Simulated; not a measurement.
# LDA, PBE, PBEsol and r²SCAN on Y

```xyz
2
Lattice="3.6515 0.0000 0.0000 -1.8257 3.1623 0.0000 0.0000 0.0000 5.7474" Properties=species:S:1:pos:R:3 pbc="T T T"
Y     0.0000    2.1082    1.4368
Y     1.8257    1.0541    4.3106
```

Atom numbers follow the list: Y1, Y2.

The cell is COD entry 1539818, as deposited and not checked against the literature; nothing was relaxed.

One fixed cell is solved with several functionals by full-potential LAPW, scalar-relativistically. A positive pressure means that the functional wants a larger cell.

Settings: a Γ-centred 12×12×7 k mesh, Fermi–Dirac smearing of 0.08 eV, basis error target 0.25 meV/atom, no spin polarisation.

Question: Order the settings by the pressure that they give at this fixed cell, lowest first.
A. r²SCAN
B. PBE
C. LDA
D. PBEsol

Answer: C (-3.91 GPa), D (-2.19 GPa), B (-0.31 GPa), A (0.48 GPa).

| setting | P (GPa) | lowest level at Γ above −25 eV, from the valence-band top or, without a gap, the Fermi level (eV) |
| --- | --- | --- |
| PBE | -0.31 | -22.95 |
| LDA | -3.91 | -22.89 |
| PBEsol | -2.19 | -22.89 |
| r²SCAN | 0.48 | -23.85 |

Run times: 4 timed runs behind this (inputs of 2 atoms) needed 12 to 19 s of wall time each, on one thread of Arm Neoverse V2 or Intel Xeon Platinum 8488C (Sapphire Rapids). The hosts were shared, so the times are rough. The program was a development build.
